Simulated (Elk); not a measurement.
Crystal: MgS (Niningerite).

```
S Mg
1.0
     0.00000    2.60165    2.60165
     2.60165    0.00000    2.60165
     2.60165    2.60165    0.00000
S Mg
1 1
Direct
  0.50000 0.50000 0.50000
  0.00000 0.00000 0.00000
```

Base run:

| Quantity | Value |
| --- | --- |
| Program | Elk 11.2.3 (patched build) |
| Functional | PBE |
| Potentials or basis | APW+lo |
| rgkmax | 8 |
| k mesh | 9 × 9 × 9 |
| Occupations | fermi-dirac, width 0.05 eV |
| Spin | no spin polarisation |

Its results: band gap on the k mesh 2.92 eV, indirect (least direct gap 3.72 eV).

Q: The run is repeated on the same cell with these changes: functional from PBE to PBEsol. What comes out?

A: Band gap on the k mesh 2.84 eV, indirect (least direct gap 3.60 eV).

Caveats: the mesh misses the band edges, which the band path finds closer together.

Wall times with 2 atoms in the input: PBEsol band structure, 10 s; PBE band structure, 10 s. They ran on 2 threads of Arm Neoverse V2. The times give a sense of scale, and aren't a controlled comparison. The hosts were shared with other jobs, which can slow a run.
